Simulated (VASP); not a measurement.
Crystal: SrCu2As2.

```xyz
5
Lattice="-2.0928 2.0928 5.4109 2.0928 -2.0928 5.4109 2.0928 2.0928 -5.4109" Properties=species:S:1:pos:R:3 pbc="T T T"
Sr    0.0000    0.0000    0.0000
As    0.0000    0.0000    4.0070
As    0.0000    0.0000    6.8149
Cu    0.0000    2.0928    2.7055
Cu    2.0928    0.0000    2.7055
```

The cell is a database's computed one.

| Property | Result |
| --- | --- |
| Program | VASP 6.6.1 |
| Task | relaxation of cell and atoms |
| Functional | RPBE |
| Potentials or basis | VASP PAW PBE potentials, release 64 (Sr_sv, As, Cu) |
| Cutoff | 600 eV |
| k mesh | 7 × 7 × 7 |
| Occupations | fermi-dirac, width 0.05 eV |
| Spin | no spin polarisation |

At the start: pressure 5.0 GPa; volume 18.96 Å³/atom.

Question: How do energy, volume and symmetry change on relaxing?

Answer: Over 13 steps the energy falls by 19.4 meV/atom and the volume is 20.25 Å³/atom (+6.8 %); space group I4/mmm (No. 139, to 0.05 Å).

The path:
| step | energy change (eV) | largest force (eV/Å) | pressure (GPa) | volume (Å³) |
| --- | --- | --- | --- | --- |
| 1 | 0.0000 | 0.2882 | 4.98 | 94.79 |
| 2 | -0.0853 | 0.0976 | -1.25 | 103.11 |
| 3 | -0.0938 | 0.0176 | 0.03 | 101.03 |
| 4 | -0.0938 | 0.0228 | -0.07 | 101.16 |
| 5 | -0.0948 | 0.0222 | -0.05 | 101.19 |
| 6 | -0.0967 | 0.0202 | -0.04 | 101.28 |
| 7 | -0.0959 | 0.0278 | -0.04 | 101.43 |
| 8 | -0.0971 | 0.0204 | -0.06 | 101.34 |
| 9 | -0.0971 | 0.0206 | -0.06 | 101.33 |
| 10 | -0.0971 | 0.0018 | 0.09 | 101.14 |
| 11 | -0.0971 | 0.0083 | 0.04 | 101.20 |
| 12 | -0.0971 | 0.0094 | 0.03 | 101.22 |
| 13 | -0.0972 | 0.0030 | 0.00 | 101.27 |

Final structure:
```cif
data_structure
_symmetry_space_group_name_H-M 'P 1'
_symmetry_Int_Tables_number 1
_cell_length_a 6.3744
_cell_length_b 6.3744
_cell_length_c 6.3744
_cell_angle_alpha 141.117
_cell_angle_beta 141.117
_cell_angle_gamma 56.162
_cell_volume 101.27
loop_
_atom_site_label
_atom_site_type_symbol
_atom_site_fract_x
_atom_site_fract_y
_atom_site_fract_z
_atom_site_occupancy
Sr1 Sr 0.00000 0.00000 0.00000 1
As1 As 0.37062 0.37062 0.00000 1
As2 As 0.62938 0.62938 0.00000 1
Cu1 Cu 0.75000 0.25000 0.50000 1
Cu2 Cu 0.25000 0.75000 0.50000 1
```

Caveat: the PAW data sets were made with another functional, which shifts forces and pressure a little.

The RPBE cell relaxation behind this (5 atoms in its input) took 26 min of wall time on one MPI rank of Intel Xeon Platinum 8559C (Emerald Rapids). The command was `mpirun -np 1 vasp_std > vasp.out`. The host was shared with other jobs, which can slow a run.
